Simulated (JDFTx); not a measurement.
## YSb under changes of volume

One of the cells (29.647 Å³/atom); the others are scaled copies at fixed shape and fractional positions:

```xyz
2
Lattice="0.0000 3.0950 3.0950 3.0950 0.0000 3.0950 3.0950 3.0950 0.0000" Properties=species:S:1:pos:R:3 pbc="T T T"
Sb    0.0000    0.0000    0.0000
Y     3.0950    3.0950    3.0950
```

* Program: JDFTx 1.7.0 (patched build)
* Functional: LDA
* Potentials or basis: PseudoDojo-SR-LDA-0.4.1-standard with smoothed tails
* Cutoff: 1143 eV
* Density cutoff: 9143 eV
* k mesh: 8 × 8 × 8
* Occupations: fermi-dirac, width 0.05 eV
* Spin: no spin polarisation

| volume (Å³/atom) | energy over the lowest point (meV/atom) | pressure (GPa) |
| --- | --- | --- |
| 27.868 | 0.00 | -0.1 |
| 28.461 | 2.91 | -1.5 |
| 29.054 | ? | ? |
| 29.647 | 23.07 | -3.9 |
| 30.240 | 39.38 | -4.9 |
| 30.833 | 59.29 | -5.8 |
| 31.426 | 82.41 | -6.7 |

Task: What does the run at 29.054 Å³/atom give?

Result: Energy over the lowest point 10.77 meV/atom; pressure -2.8 GPa.

Worked out: A Birch-Murnaghan fit of order 3 (a polynomial in V^(-2/3)) to the other rows has its minimum at 27.84 Å³/atom, just outside them, with B0 = V·E''(V) = 70 GPa and B' = 4.1. It gives 10.76 meV/atom at 29.054 Å³/atom, against the run's 10.77, and -dE/dV = -2.7 GPa, against -2.8.

Energies are extrapolated to zero smearing.

Time and hardware: 7 timed runs behind this (LDA equation of state; inputs of 2 atoms) took 2.4 to 2.8 min of wall time each (median 2.7 min), on one thread of Arm Neoverse V2. Launch command: `jdftx -c 1 -i YSb.in -o YSb.out`. The hosts were shared, so the times are rough.
